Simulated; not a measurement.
# TiSi (P1): elastic constants with PBEsol+D4

Aim: the elastic constants of TiSi with PBEsol+D4.

Program: an electronic-structure code. These are calculated values, not measurements. Logs are shortened: lines on timing, memory, paths and dates and some standing lists are left out, and cuts for length are marked.

**1. The cell of the first run**

The typed cell holds 2 atoms: a = 3.830 Å, b = 2.766 Å, c = 2.806 Å, α = 81.22°, β = 91.40°, γ = 90.02°.

The cell comes from a database or a generator and needn't be the stable form of this composition.

**2. Elastic constants, PBEsol+D4 (cell strained at random at fixed volume)**

The input, input.yaml:

```yaml
crystal:
  lattice:
    - [3.8299479, 0.0, 0.0]
    - [-0.0008796176, 2.7655841901, 0.0]
    - [-0.0687375382, 0.4284611828, 2.7727299703]
  atoms:
    - { symbol: Ti, position: [0.0, 0.044836, 0.044836] }
    - { symbol: Si, position: [0.5, 0.556664, 0.556664] }
kpoints:
  mp_grid: { grid: [5, 7, 7] }
scf:
  occupations: { method: tetrahedron }
hamiltonian:
  xc: pbesol
  dispersion: d4
  pseudopotentials: { kind: all_electron, lapw: { basis_error: 0.001 } }
output:
  forces: true
  stress: true
elastic:
  mode: clamped_ion
  stencil: two_point
```

Potentials or basis: all-electron LAPW, scalar-relativistic.

Started as:

```
> dft run input.yaml --threads 1 --pin off --max-ram 3072MiB --backend cpu --events-out ev --progress --plain --runs-dir out
```

The program printed:

```text
Warning: output.forces, output.stress, relax.cell or npt_langevin: where a Kohn–Sham band that disperses or a degenerate level is filled in part under the method tetrahedron, the forces or the stress that this run publishes need not agree with its energy (scf.occupations.method in the input reference, under Limitations); prefer a smearing scheme for the forces or the stress
Warning: RAYON_NUM_THREADS=1 ignored (pool sized by the plan → 1); use --threads N
LAPW: plane waves up to 8.207 Å⁻¹, error target 1.0e-3 eV per atom; small_component_spin mean_spin; Si in spheres of 1.193 Å, 12 of its electrons in bands, Dirac shells []; Ti in spheres of 1.341 Å, 12 of its electrons in bands, Dirac shells [] (how accurate: hamiltonian.pseudopotentials.lapw.basis_error, Limitations)
Engine: dft, x86_64-unknown-linux-gnu
Pseudopotentials: kind: all_electron
Pseudopotential: Ti, LAPW, valence charge 12, lapw/all_electron/scalar/gaussian/Ti, Koelling and Harmon's equation, gaussian nucleus
Pseudopotential: Si, LAPW, valence charge 12, lapw/all_electron/scalar/gaussian/Si, Koelling and Harmon's equation, gaussian nucleus
Functional definition: PBEsol
  exchange = pbesol_x
  correlation = pbesol_c
davidson cushion auto → on  (no smearing: the cushion is to keep the highest requested band from converging to the state above it; pin scf.eigensolver.cushion to override)
Crystal: 2 atoms, lattice volume = 29.369 Å³
Basis set: ecut = 256.632786540977 eV, 273 PW (Γ), exchange–correlation at level 2
Bands: 16, of which v1, the nominal top of the filled ones, is band 12 counted from 1 (11 counted from 0)
Symmetry: 1 space group operations
Space group: P1 (ITA 1), of the structure as read, at distance tolerance 3.1e-5 Å
k-points: 123 of 245 (time reversal used)
Non-local potential: Ti, projectors of the file, none
Non-local potential: Si, projectors of the file, none
Initial density: superposition of atomic densities (chi_scale 0.1, normalization cell, long waves kept (reshape's long-wave potential 0.00 eV rms))
Initial wavefunctions: plane waves of lowest kinetic energy (no species holds an atomic orbital)
Functional: x = pbesol(κ = 0.804, μ = 0.12345679012345678), c = pbesol(β = 0.046)
iter 1 solved again at ethr=9.81e-4 eV; its pass at ethr=1.00e-1 eV (dr2=2.35e-1 eV) is discarded
SCF iter   1: F=—  HF=-31087.348327 eV  |F-HF|=—  |Δ(HF+E_count)|=         —  Δρ=2.63e-2  dr2=2.36e-1  ethr=9.81e-4  ⟨swp⟩=2.4  Hψ=13723  notcnv=0
preconditioner: auto → none  [metal: no gap  n_scr=6 (ndim 8)  ℏωp=19.4 eV  f_vac=0.000  sad-step TF]
SCF iter   2: F=—  HF=-31087.226097 eV  |F-HF|=—  |Δ(HF+E_count)|=   1.22e-1  Δρ=1.77e-2  dr2=2.12e-1  ethr=9.81e-4  ⟨swp⟩=2.6  Hψ=6148  notcnv=0
SCF iter   3: F=—  HF=-31087.234151 eV  |F-HF|=—  |Δ(HF+E_count)|=   8.05e-3  Δρ=1.74e-2  dr2=2.05e-1  ethr=8.84e-4  ⟨swp⟩=3.0  Hψ=6996  notcnv=0
iter 4 solved again at ethr=1.09e-5 eV; its pass at ethr=8.54e-4 eV (dr2=2.62e-3 eV) is discarded
SCF iter   4: F=—  HF=-31087.159631 eV  |F-HF|=—  |Δ(HF+E_count)|=   7.45e-2  Δρ=3.40e-3  dr2=2.63e-3  ethr=1.09e-5  ⟨swp⟩=2.9  Hψ=10759  notcnv=0
SCF iter   5: F=—  HF=-31087.159649 eV  |F-HF|=—  |Δ(HF+E_count)|=         —  Δρ=5.32e-4  dr2=2.28e-4  ethr=1.09e-5  ⟨swp⟩=2.0  Hψ=6061  notcnv=0
the basis was enlarged: its passes take 296.2 KiB over the memory plan, 1 of 1 planned eigensolver slots
SCF iter   6: F=—  HF=-31087.159481 eV  |F-HF|=—  |Δ(HF+E_count)|=   1.69e-4  Δρ=4.15e-5  dr2=6.31e-7  ethr=9.51e-7  ⟨swp⟩=2.1  Hψ=6075  notcnv=0
[... 182 lines left out ...]
  k-point 2: bands = ["-119.4709", "-75.7925", "-75.7550", "-75.7061", "-42.0859", "-18.6135", "-18.5270", "-18.1229", "4.1608", "11.3304", "11.7978", "13.0093", "16.2547", "16.6058", "16.7318", "17.6210"]
  k-point 122: bands = ["-119.4709", "-75.7922", "-75.7547", "-75.7061", "-42.0991", "-18.6637", "-18.2945", "-18.2303", "4.2677", "8.8616", "13.7903", "14.1598", "14.8592", "15.9933", "16.3385", "19.8497"]
--- Elastic constants: 6 strain directions × 2 members + reference (group order 1) ---
  dense FFT box of the reference and of every strained cell: 24×16×16
  strains applied: 11, 22, 33, 23, 13, 12; error gains: componentwise 1.00 (the most a stress slope's error grows in a printed constant), spectral 1.00 (1 for all six strains in a standard setting)
  pairwise dispersion correction: d4 (s6 = 1.0, s8 = 1.71885698, s9 = 1.0, a1 = 0.47901421, a2_bohr = 5.96771589), with the weights of each atom's references fixed at the reference crystal's, and the forces and stress that the weights' published response gives there kept as a pressure on the atom's counted neighbours (hamiltonian.dispersion)
  C = ∂σ_k/∂η_j (tension-positive GPa; Voigt order 11 22 33 23 13 12):
       230.861     86.098     97.474    -12.180      2.691     -8.040
        86.954    178.762     82.281    -14.195     17.287      4.635
        97.920     81.700    172.523    -14.776     10.440      4.019
       -12.602    -16.496    -14.089     49.174     -1.547     18.763
         4.703     19.238     11.949     -0.949     76.974    -73.277
        -9.864      3.697      1.182     19.553    -73.185     52.304
  reference stress σ⁰ (GPa):      7.444      6.209      7.112      0.758     -1.802      1.868
  no Pulay correction (none for the plane-wave cutoff is built on LAPW): the batch's stresses and constants are at fixed plane waves
  C* (energy form; C + prestress term) asymmetry max|C*_kj − C*_jk| = 1.543e0 GPa — a small one proves nothing (zero by symmetry where the batch's group is 432, −43m or m−3m); a large one is finite-difference/SCF noise where every solve meets its electron count
  moduli (Voigt/Reuss/Hill, GPa): K = 123.84/127.06/125.45   G = 56.75/-64350.17/-32146.71   E = 1142.41   ν = -1.018
  mechanically stable: NO (min eigenvalue of sym C = -15.27 GPa)
  where every solve meets its electron count the energy-path curvature estimates C_jj along a normal strain and C_jj − ¼(σ⁰_aa + σ⁰_bb) along a shear (ab), closely only under elastic.basis: deformed
  strain η (Voigt 11):  stress-route row diagonal C_11 = 230.86 GPa, energy-path curvature d²(F+E_count)/dδ²/Ω₀ = 229.40 GPa
         δ    σ_11 (GPa)             F (eV)   n_scf  n_hpsi   n_pw
    -2.000e-3       6.9797      -31087.1621342       8   67922    289
     2.000e-3       7.9031      -31087.1566547       8   67499    289
  strain η (Voigt 22):  stress-route row diagonal C_22 = 178.76 GPa, energy-path curvature d²(F+E_count)/dδ²/Ω₀ = 175.66 GPa
         δ    σ_22 (GPa)             F (eV)   n_scf  n_hpsi   n_pw
    -2.000e-3       5.8352      -31087.1617344       9   72919    289
     2.000e-3       6.5502      -31087.1570940       9   73064    289
  strain η (Voigt 33):  stress-route row diagonal C_33 = 172.52 GPa, energy-path curvature d²(F+E_count)/dδ²/Ω₀ = 168.50 GPa
         δ    σ_33 (GPa)             F (eV)   n_scf  n_hpsi   n_pw
    -2.000e-3       6.7786      -31087.1620425       9   73164    289
     2.000e-3       7.4687      -31087.1567911       9   73296    289
  strain η (Voigt 23):  stress-route row diagonal C_44 = 49.17 GPa, energy-path curvature d²(F+E_count)/dδ²/Ω₀ = 47.54 GPa
         δ    σ_23 (GPa)             F (eV)   n_scf  n_hpsi   n_pw
    -2.000e-3       0.6607      -31087.1597315       8   67966    289
     2.000e-3       0.8574      -31087.1591908       8   68036    289
  strain η (Voigt 13):  stress-route row diagonal C_55 = 76.97 GPa, energy-path curvature d²(F+E_count)/dδ²/Ω₀ = 78.05 GPa
         δ    σ_13 (GPa)             F (eV)   n_scf  n_hpsi   n_pw
    -2.000e-3      -1.9561      -31087.1587260       8   67339    289
     2.000e-3      -1.6482      -31087.1601739       8   67382    289
  strain η (Voigt 12):  stress-route row diagonal C_66 = 52.30 GPa, energy-path curvature d²(F+E_count)/dδ²/Ω₀ = 56.85 GPa
         δ    σ_12 (GPa)             F (eV)   n_scf  n_hpsi   n_pw
    -2.000e-3       1.7618      -31087.1600605       8   67875    289
     2.000e-3       1.9711      -31087.1588549       8   67745    289
```

Run time: 7.4 min. Hardware: 1 thread of Intel Xeon at 2.70GHz, shared host; peak memory 0.41 GiB.

Results:

| Item | Value |
| --- | --- |
| Free energy | -31087.1595 eV |
| Pressure | -6.9 GPa |
| Largest force | 0.033 eV/Å |
| Band gap on the k mesh | none (metal or under the smearing width) |
| Voigt bulk modulus | 124 GPa |

Forces in eV/Å, atoms in the order of the input:
```
Ti   0.010  0.022  0.021
Si  -0.010 -0.022 -0.021
```

Stress tensor (GPa, compression positive):
```
-7.44 -1.87  1.80
-1.87 -6.21 -0.76
 1.80 -0.76 -7.11
```

Levels at points of the mesh, in eV from the Fermi level:
```
           k point  band 8  band 9  band 10  band 11  band 12  band 13  band 14  band 15  band 16
(0.00, 0.00, 0.00)  -32.40  -11.70    -2.40    -1.73    -1.08     1.70     2.36     2.95     5.17
```

Elastic tensor in Voigt notation (GPa, ions clamped, in the Cartesian axes of the cell as first typed):
```
231  86  97 -12   3  -8
 87 179  82 -14  17   5
 98  82 173 -15  10   4
-13 -16 -14  49  -2  19
  5  19  12  -1  77 -73
-10   4   1  20 -73  52
```

Caveat: the k mesh is thin for a metal, which can move the energy by tens of meV per atom; a metal's response needs a denser mesh; the cell is more than 3 GPa from zero pressure, which shifts response properties; the elastic tensor has a negative eigenvalue, so either the cell is unstable as it stands or the mesh is too thin; pairwise dispersion overbinds metals, which lowers pressure and volume; with tetrahedron occupations forces and stress needn't match the slope of the energy.
